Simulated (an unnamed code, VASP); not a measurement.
# One calculation of AlPt3, two programs

```
Al Pt
1.0
     3.76927   -0.07780   -0.07780
    -0.07780    3.76927   -0.07780
    -0.07780   -0.07780    3.76927
Al Pt
1 3
Direct
  0.99286 0.99286 0.99286
  0.00513 0.50101 0.50101
  0.50101 0.50101 0.00513
  0.50101 0.00513 0.50101
```

Alike in both runs: task single point; functional PBE; k mesh 12 × 12 × 12; occupations gaussian, width 0.1 eV; no spin polarisation.

|  | VASP | unnamed code |
| --- | --- | --- |
| version | VASP 6.6.1 | unnamed code |
| potentials or method | VASP PAW PBE potentials, release 64 (Al, Pt) | scalar-relativistic, plane waves, PAW |
| plane-wave cutoff (eV) | 520 | 420 |
| valence electrons in the cell | 33 | 57 |

|  | VASP | unnamed code | unnamed code less VASP |
| --- | --- | --- | --- |
| gap on the k mesh at the Fermi level (eV) | none | none | - |
| pressure (GPa) | 37.4 | 37.8 | +0.43 |
| largest component of the traceless stress (GPa) | 7.55 | 7.57 | +0.024 |
| rms of the force components (eV/Å) | 0.191 | 0.192 | +0.0005 |

Atom by atom the forces differ by 0.003 eV/Å (rms over components). A gap of «none» marks a metal or a gap that the smearing closes. The two sets of potentials don't hold the same shells in valence.

Caveats: so large a pressure means that the cell lies far from this level's equilibrium, or that cutoff or potentials fall short (VASP). The runs have no spin-orbit coupling, so splittings on Pt are missing.

Time and hardware:

|  | VASP | unnamed code |
| --- | --- | --- |
| wall time | not given | 14 s |
| run on | 1 core | 1 thread |
| processor | Intel Xeon Platinum 8375C (Ice Lake) | not recorded |
| launch command | `mpirun -np 1 vasp_std > vasp.out` | `dft run input.yaml --threads 1 --pin off --max-ram 1331MiB --backend cpu --events-out ev --progress --plain --runs-dir out` |

Each run was timed once on a host shared with other jobs, which can slow it. A time includes anything else that the run computed. The unnamed code was a development build.
